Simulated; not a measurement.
Here is a calculation.

The input input.yaml:

```yaml
crystal:
  lattice:
    - [0.18960382, -2.17228837, -2.0431441]
    - [-2.01972352, 0.10629521, -1.95983549]
    - [2.38320037, 2.28583939, -4.38944304]
  atoms:
    - { symbol: Cu, position: [0.45623224, 0.53068563, 0.48541174] }
    - { symbol: Cu, position: [0.97428428, 0.98586739, 0.0243612] }
    - { symbol: O, position: [0.80166267, 0.74472112, 0.73928024] }
    - { symbol: O, position: [0.26782081, 0.23872587, 0.25094681] }
hamiltonian:
  xc: pbe
  pseudopotentials: { kind: paw }
  hubbard: { sites: [{ species: Cu, l: d, u_eff: 4.5 }] }
kpoints:
  mp_grid: { grid: [10, 10, 5] }
  band_path:
    path:
      - [[0.0, 0.0, -0.5], [0.0, 0.0, 0.0], [-0.5, 0.0, 0.0]]
      - [[-0.5, 0.0, -0.5], [0.0, 0.0, 0.0], [0.5, 0.5, 0.5]]
      - [[0.5, 0.5, 0.0], [0.0, 0.0, 0.0], [0.0, 0.5, 0.5]]
      - [[0.0, 0.5, 0.0], [0.0, 0.0, 0.0]]
    npoints: 14
scf:
  occupations: { method: fermi_dirac, width: 0.05 }
  n_extra_bands: 10
output:
  forces: true
  stress: true
  eigenvalues: true
  fatbands: false
  write_density: true
  write_potential: true
  elf: true
  volumetric_format: npy
```

Potentials or basis: built-in PAW.

Command:

```sh
$ dft run input.yaml --threads 2 --pin off --max-ram 5632MiB --backend cpu --events-out ev --progress --plain --runs-dir out
```

Estimate the largest force.

1.644 eV/Å.

What does it give for the band gap on the k mesh?

None (metal or under the smearing width).

Predict the pressure.

-1.1 GPa.

Stress tensor (GPa, compression positive):
```
-1.90  1.15  6.83
 1.15 -0.08  1.42
 6.83  1.42 -1.45
```

Caveat: the pressure holds a Pulay correction of +0.8 GPa for the finite cutoff; the run has no spin polarisation; U without spin polarisation on a metal has little footing; forces of over 1 eV/Å show positions far from the minimum, so gaps and moduli don't describe the material at rest.

Cost: the PBE+U band structure behind this (4 atoms in its input) took 34 s on 2 threads of Arm Neoverse V2, with a peak memory of 0.65 GiB. The host was shared, so the time is rough. The program was a development build.
